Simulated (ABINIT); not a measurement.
The system is LuAs.

```
Lu As
1.0
     0.00000    2.83819    2.83819
     2.83819    0.00000    2.83819
     2.83819    2.83819    0.00000
Lu As
1 1
Cartesian
  2.8382 2.8382 2.8382
  0.0000 0.0000 0.0000
```

The cell is a database's computed one.

* Program: ABINIT 10.8.3 (patched build)
* Task: single point
* Functional: PBE
* Potentials or basis: JTH PAW PBE v2.0
* Cutoff: 626 eV
* k mesh: 8 × 8 × 8
* Occupations: fermi-dirac, width 0.05 eV
* Spin: no spin polarisation

On this cell: pressure 0.7 GPa; largest force zero by symmetry; band gap on the k mesh none (metal or under the smearing width).

The same run follows on a disturbed copy (atoms moved at random, drawn with an rms of 0.05 Å):

```
CELL_PARAMETERS angstrom
0.00000 2.83819 2.83819
2.83819 0.00000 2.83819
2.83819 2.83819 0.00000
ATOMIC_POSITIONS crystal
Lu 0.49746 0.49881 0.50114
As 0.00801 0.97832 0.99404
```

**Question.** What does the disturbed cell give?

**Answer.** The energy (extrapolated to zero smearing) moves by +10.2 meV/atom; pressure 1.0 GPa; largest force 0.486 eV/Å; band gap on the k mesh none (metal or under the smearing width).

Forces in eV/Å, atoms in the order of the input:
```
Lu  -0.455  0.056 -0.159
As   0.455 -0.056  0.159
```

Stress tensor (GPa, compression positive):
```
 1.42  0.03 -0.09
 0.03  0.70  0.01
-0.09  0.01  0.78
```

Run times: of two timed runs behind this (PBE single point; inputs of 2 atoms), the shorter took 68 s of wall time and the longer 11 min, on one thread of Arm Neoverse V2. Launch command: `abinit run.abi > log 2>&1`. The hosts were shared, so the times are rough.
